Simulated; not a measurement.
NaNbO₃ (space group Pm-3m) relaxed with several functionals (plane waves to 420 eV, scalar-relativistic PAW, no spin-orbit coupling, symmetry kept). The database cell has 11.92 Å³/atom; its temperature or method isn't stated, so the comparison with it is no error of the functional. No moments.

```json
{"functional": "PBE", "conventional cell": "a = 3.976 Å, b = 3.976 Å, c = 3.976 Å, α = 90.00°, β = 90.00°, γ = 90.00°", "V (Å³/atom)": "12.57", "against the database cell (%)": "5.5", "gap on mesh (eV)": "1.65", "largest moment (μB)": "0.00"}
{"functional": "PBEsol", "conventional cell": "a = 3.944 Å, b = 3.944 Å, c = 3.944 Å, α = 90.00°, β = 90.00°, γ = 90.00°", "V (Å³/atom)": "12.27", "against the database cell (%)": "3.0", "gap on mesh (eV)": "1.64", "largest moment (μB)": "0.00"}
{"functional": "PBE+D3(BJ)", "conventional cell": "a = 3.956 Å, b = 3.956 Å, c = 3.956 Å, α = 90.00°, β = 90.00°, γ = 90.00°", "V (Å³/atom)": "12.38", "against the database cell (%)": "3.9", "gap on mesh (eV)": "1.69", "largest moment (μB)": "0.00"}
```

Symmetry holds off the tilts and polar distortions that many cubic perovskites undergo.

Wall-clock times with 5 atoms in the input, where recorded: PBE cell relaxation, 5 s; PBE+D3(BJ) cell relaxation, 14 s; PBEsol cell relaxation, 15 s. They ran on one thread of Intel Xeon Platinum 8488C (Sapphire Rapids). This isn't a like-for-like benchmark. The hosts were shared with other jobs. The program was a development build.
